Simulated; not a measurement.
Space group I4/mmm (No. 139). a = 4.123 Å, b = 4.123 Å, c = 6.806 Å, α = 90.00°, β = 90.00°, γ = 90.00°
| atom | site | symmetry | x | y | z |
| --- | --- | --- | --- | --- | --- |
| Sr | 2a | 4/mmm | 0.0000 | 0.0000 | 0.0000 |
| C | 4e | 4mm | 0.0000 | 0.0000 | 0.4073 |

Equation of state of this SrC2 structure (not necessarily the ground state), with shape and atoms relaxed at each volume where symmetry leaves them free. These are results of DFT PBE, scalar-relativistic, plane waves, PAW, not measurements.

Plane waves to 420 eV, a k mesh through Γ of 10×10×10 on the computed 3-atom cell and Gaussian smearing (0.02 eV); no spin polarisation.

```csv
V (Å³/atom),E − E(largest V) (meV/atom),P (GPa),gap on mesh (eV)
16.970,27.51,7.93,1.23
17.548,3.53,5.43,1.36
18.127,-12.14,3.31,1.48
18.705,-20.78,1.52,1.59
19.284,-23.44,0.00,1.70
19.862,-21.07,-1.29,1.79
20.441,-14.40,-2.38,1.88
21.212,0.00,-3.57,1.99
```

Question: Fit a third-order Birch–Murnaghan equation to E(V).

Answer: V0 = 19.28 Å³/atom, B0 = 46 GPa, B0' = 4.5.

Time and hardware: 8 of the runs behind this (inputs of 3 atoms) took 13 to 23 s of wall time each (median 21 s), on 1 to 2 threads of Arm Neoverse V1 or Intel Xeon Platinum 8488C (Sapphire Rapids). The hosts were shared, and the program was a development build.
